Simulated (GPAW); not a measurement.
Crystal: La.

```
La
1.0
     3.75000    0.00000    0.00000
    -1.87500    3.24760    0.00000
     0.00000    0.00000    6.07000
La
2
Direct
  0.66667 0.33333 0.75000
  0.33333 0.66667 0.25000
```

This isn't the form of La at room conditions, which is double hcp.

| Property | Result |
| --- | --- |
| Program | GPAW 26.7.0 |
| Task | relaxation of cell and atoms |
| Functional | r2SCAN |
| Dispersion | D3(BJ) |
| Potentials or basis | GPAW PAW data sets (gpaw-data 1.2.1) |
| Cutoff | 800 eV |
| Basis | pw |
| k mesh | 6 × 6 × 3 |
| Occupations | fermi-dirac, width 0.05 eV |
| Spin | no spin polarisation |

At the start: pressure -0.3 GPa; volume 36.96 Å³/atom.

Problem. How do energy, volume and symmetry change on relaxing?

Solution. Over 7 steps the energy falls by 6.6 meV/atom and the volume is 36.69 Å³/atom (-0.7 %); space group P6_3/mmc (No. 194, to 0.05 Å).

Step by step:
| step | energy change (eV) | largest force (eV/Å) | pressure (GPa) | volume (Å³) |
| --- | --- | --- | --- | --- |
| 1 | 0.0000 | 0.0001 | -0.30 | 73.92 |
| 2 | -0.0011 | 0.0001 | -0.26 | 73.81 |
| 3 | -0.0091 | 0.0001 | 0.30 | 72.46 |
| 4 | -0.0102 | 0.0002 | 0.38 | 72.33 |
| 5 | -0.0116 | 0.0002 | 0.37 | 72.42 |
| 6 | -0.0127 | 0.0003 | 0.23 | 72.80 |
| 7 | -0.0131 | 0.0004 | 0.02 | 73.39 |

Final structure:
```
CELL_PARAMETERS angstrom
3.80330 0.00000 0.00000
-1.90165 3.29375 0.00000
0.00000 0.00000 5.85814
ATOMIC_POSITIONS crystal
La 0.66667 0.33333 0.75000
La 0.33333 0.66667 0.25000
```

Caveat: one-centre terms of the f shell are cut off; the real-space grid changes only in steps as the cell moves; the PAW data sets were made with another functional, which shifts forces and pressure a little; pairwise dispersion overbinds metals, which lowers pressure and volume.

Time and hardware: the r2SCAN+D3(BJ) cell relaxation behind this (2 atoms in its input) took 6.6 min on one thread of Intel Xeon 6975P-C (Granite Rapids). The host was shared, so the time is rough.
